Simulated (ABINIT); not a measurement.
BaC2:

```xyz
3
Lattice="2.6188 1.5120 2.4860 -2.6188 1.5120 2.4860 0.0000 -3.0239 2.4860" Properties=species:S:1:pos:R:3 pbc="T T T"
Ba    0.0000    0.0000    0.0000
C     0.0000    0.0000    3.0955
C     0.0000    0.0000    4.3624
```

The cell comes from a database or a generator and needn't be the stable form of this composition.

* Program: ABINIT 10.8.3 (patched build)
* Task: single point
* Functional: PBE
* Potentials or basis: JTH PAW PBE v2.0
* Cutoff: 517 eV
* k mesh: 7 × 7 × 7
* Occupations: fermi-dirac, width 0.05 eV
* Spin: no spin polarisation

On this cell: pressure 0.0 GPa; largest force 0.024 eV/Å; band gap on the k mesh 1.45 eV, indirect (least direct gap 2.26 eV).

The same run follows on a disturbed copy (atoms moved at random, drawn with an rms of 0.05 Å):

```xyz
3
Lattice="2.6188 1.5120 2.4860 -2.6188 1.5120 2.4860 0.0000 -3.0239 2.4860" Properties=species:S:1:pos:R:3 pbc="T T T"
Ba   -0.0157    0.0327    0.0235
C    -0.0433   -0.0055    3.0732
C     0.0220   -0.0082    4.3716
```

Problem. What changes?

Solution. The energy moves by +14.6 meV/atom; pressure -2.3 GPa; largest force 2.226 eV/Å; band gap on the k mesh 1.35 eV, indirect (least direct gap 2.00 eV).

Forces in eV/Å, atoms in the order of the input:
```
Ba   0.008 -0.066 -0.055
C    0.234  0.030  2.213
C   -0.242  0.036 -2.159
```

Stress tensor (GPa, compression positive):
```
 0.25  0.18  0.04
 0.18  0.32 -0.01
 0.04 -0.01 -7.33
```

Caveats: this set's barium file shifts pressures by 1.5 GPa and gaps by 0.1 eV against other sets; the atomic spheres overlap; spin-orbit coupling is left out, which moves the levels of the heavy elements; an odd mesh through Γ misses points on the zone boundary, where band edges often lie.

Of two timed runs behind this (PBE single point; inputs of 3 atoms), the shorter took 30 s of wall time and the longer 1.7 min, on one thread of Arm Neoverse V1. Launch command: `abinit run.abi > log 2>&1`. The hosts were shared, so the times are rough.
